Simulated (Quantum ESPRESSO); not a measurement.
MnAu:

```
Au Mn
1.0
     3.20776    0.00000    0.00000
     0.00000    3.20776    0.00000
     0.00000    0.00000    3.20776
Au Mn
1 1
Direct
  0.00000 0.00000 0.00000
  0.50000 0.50000 0.50000
```

The cell comes from a database or a generator and needn't be the stable form of this composition.

Base run:

```yaml
Program: Quantum ESPRESSO 7.5
Functional: PBEsol
Potentials_or_basis: GBRV 1.5 PBEsol
Cutoff: 612 eV
Density_cutoff: 4898 eV
k_mesh: 8 × 8 × 8
Occupations: fermi-dirac, width 0.05 eV
Spin: collinear spin, ferromagnetic start
Starting_moments: "[0.0, 4.0] μB"
Hubbard_terms: Au d U = 4 eV, Mn d U = 4 eV
```

Its results: band gap on the k mesh none (metal or under the smearing width); pressure 7.3 GPa; net moment 4.70 μB per cell; site moments Au +0.06; Mn +4.47 μB.

Task: The run is repeated on the same cell with these changes: hubbard terms from Au d U = 4 eV, Mn d U = 4 eV to Au d U = 5 eV, Mn d U = 5 eV. What comes out?

Result: Band gap on the k mesh none (metal or under the smearing width); pressure 9.3 GPa; net moment 4.72 μB per cell; site moments Au +0.04; Mn +4.51 μB.

Caveats: the U is typed as a test and isn't derived for this compound.

Run times: of two timed runs behind this (PBEsol+U single point; inputs of 2 atoms), the shorter took 10 s of wall time and the longer 14 s, on 2 MPI ranks of AMD EPYC 9R45 (Zen 5). The hosts were shared, so the times are rough.
